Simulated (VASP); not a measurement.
Set up this calculation in VASP 6.6.1, as the native input.

```
Task                   : relaxation of cell and atoms
Functional             : LDA
Potentials or basis    : VASP PAW LDA potentials, release 64 (Al, Au)
Cutoff                 : 600 eV
k mesh                 : 6 × 12 × 6
Occupations            : methfessel-paxton, width 0.1 eV
Spin                   : no spin polarisation
Further INCAR settings : ALGO = Normal; EDIFF = 1e-06; IBRION = 2; EDIFFG = -0.01; NSW = 90; ISIF = 3
```

The structure of AlAu lies in POSCAR:

```
AlAu
1.0
    6.3254000000      0.0000000000      0.0000000000
    0.0000000000      3.3286000000      0.0000000000
   -0.3505548679      0.0000000000      6.3901918066
Al Au
4 4
Direct
    0.9211000000      0.7500000000      0.3180000000
    0.0789000000      0.2500000000      0.6820000000
    0.5492000000      0.7500000000      0.8215000000
    0.4508000000      0.2500000000      0.1785000000
    0.3092000000      0.7500000000      0.4737000000
    0.6908000000      0.2500000000      0.5263000000
    0.1871000000      0.7500000000      0.0076000000
    0.8129000000      0.2500000000      0.9924000000
```

The input as run:

INCAR

```
ALGO     = Normal         # electronic algorithm
EDIFF    = 1E-6           # SCF threshold, eV
EDIFFG   = -0.01          # ionic threshold
ENCUT    = 600            # plane-wave cutoff, eV
IBRION   = 2              # ionic algorithm
ISIF     = 3              # what is computed and relaxed
ISMEAR   = 1              # smearing method
KPAR     = 4            
LASPH    = True           # aspherical terms in the spheres
LCHARG   = False          # write CHGCAR
LREAL    = False          # projectors in reciprocal space
LWAVE    = False          # write WAVECAR
NELM     = 80             # most SCF steps
NSW      = 90             # ionic steps
PREC     = Accurate       # precision mode
SIGMA    = 0.1            # smearing width, eV
```

KPOINTS

```
k-points
0
Gamma
  6 12 6
```

Potentials or basis: VASP PAW LDA potentials, release 64 (Al, Au).

Command:

```bash
$ cat potpaw_LDA.64/Al/POTCAR potpaw_LDA.64/Au/POTCAR > POTCAR
$ mpirun -np 4 vasp_std > vasp.out
```

It gave:

| Quantity | Value |
| --- | --- |
| Relaxed volume | 16.52 Å³/atom |
| Relaxed cell | a = 6.290 Å, b = 3.303 Å, c = 6.369 Å, α = 90.00°, β = 92.91°, γ = 90.00° |
| Space group after relaxing (to 0.05 Å) | P2_1/m (No. 11) |
| Energy gained by relaxing | 3.4 meV/atom |
| Ionic steps | 11 |
| Pressure after relaxing | 0.0 GPa |
| Largest force after relaxing | 0.009 eV/Å |
| Band gap on the k mesh | none (metal or under the smearing width) |

It took 16 min on 4 MPI ranks on Intel(R) Xeon(R) Platinum 8488C (Sapphire Rapids), with other jobs on the host, peak memory 0.66 GiB a rank.
